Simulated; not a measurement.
InSn2Br5 — ⁷⁹Br nuclear quadrupole resonance

Cell: a computed structure from the Materials Project (it need not be an observed phase), atoms as given.

```cif
data_InSn2Br5
_symmetry_space_group_name_H-M 'I4/mcm'
_symmetry_Int_Tables_number 140
_cell_length_a 8.3977
_cell_length_b 8.3977
_cell_length_c 14.6189
_cell_angle_alpha 90.000
_cell_angle_beta 90.000
_cell_angle_gamma 90.000
loop_
_atom_site_label
_atom_site_type_symbol
_atom_site_symmetry_multiplicity
_atom_site_Wyckoff_symbol
_atom_site_fract_x
_atom_site_fract_y
_atom_site_fract_z
In In 4 a 0.0000 0.0000 0.2500
Sn Sn 8 h 0.3217 0.1783 0.0000
Br7 Br 16 l 0.8367 0.3367 0.3630
Br13 Br 4 c 0.0000 0.0000 0.0000
```

One atom of each set is listed; the run and its k-mesh use a cell of 16 atoms with edges of 9.42, 9.42, 9.42 Å.

Computed with an electronic-structure code: DFT, PBE, plane waves and PAW, scalar-relativistic, 420 eV cutoff, Γ-centred 5×5×5 k-points, Fermi–Dirac smearing 0.02 eV.

⁷⁹Br: I = 3/2, Q = 308.7 mb (year-2017 value). Static lattice, zero field.

(1) Predict the zero-field ⁷⁹Br lines of each site.

(2) And for ⁸¹Br (I = 3/2, Q = 257.9 mb) on Br13?

## Answers

(1) For I = 3/2 there is one line, ν = (|C_Q|/2)(1 + η²/3)^½.

| site | atoms | V_zz (10²¹ V/m²) | C_Q (MHz) | η | line frequencies (MHz) |
| --- | --- | --- | --- | --- | --- |
| Br7 | 8 | 16.15 | 121 | 0.12 | 60.4 |
| Br13 | 2 | -19.26 | -144 | 0.00 | 71.9 |

(2) C_Q scales with Q to -120 MHz, with lines at 60.1 MHz.

An axis of threefold or higher order runs through Br13, so V_zz lies along it and η is zero. At Br7 V_zz points along its bond to Sn (within 3°).

Without spin–orbit coupling (the program notes it for In and Sn) the gradients can shift by some per cent, and by up to a factor of two, as the program warns.

The run took 94 s of wall time (94 s of CPU time) and 1.1 GiB at its peak, on 1 thread of Arm Neoverse V1 (aarch64; 8 cores open to the job, memory cap 2.5 GiB, no GPU), a shared host with a load of 0.6 a core.
